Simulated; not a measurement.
CsAu: strain energy, fitted

CsAu, Pm-3m, a = 4.275 Å. The structure is a COD entry; whether it is the stable form wasn't checked. The program: r2SCAN, PAW, 500 eV, Γ-centred 6×6×6 mesh on 2 atoms, Gaussian smearing 0.02 eV; no spin polarisation. Series: uniaxial strain along a, with b, c and atoms relaxed; x is the strain in per cent. y is the free energy over the unstrained cell, V0 = 39.061 Å³/atom.

| x (%) | y (meV/atom) |
| --- | --- |
| -3.0 | ? |
| -2.0 | 0.81 |
| -1.0 | 0.20 |
| 0.0 | 0.00 |
| 1.0 | 0.20 |
| 2.0 | 0.78 |
| 3.0 | 1.77 |

Fit y = c2 x² + c3 x³ to the other rows, turn c2 into a modulus, and predict the missing energy.

Least squares on the rows shown. y = 0.1997 x² − 0.001143 x³. In eV per unit strain² c2 is 1.997; this is Young's modulus along the axis (E = ½ Y V0 ε²): 2 × 1.997 × 160.2 / (39.061) = 16.4 GPa. Energies this small carry numerical noise of a few hundredths of a meV. At x = -3.0 the fit asked for gives 1.83 meV/atom. The run gave 1.83 meV/atom, the same to the digits shown.

Spin–orbit coupling is left out, which can shift energies with elements as heavy as these.

Time and hardware: 14 of the runs behind this (inputs of 2 atoms) needed 4.2 to 21 s of wall time each (median 11 s), on one thread of Intel Xeon Platinum 8488C (Sapphire Rapids). The hosts were shared with other jobs. The program was a development build.
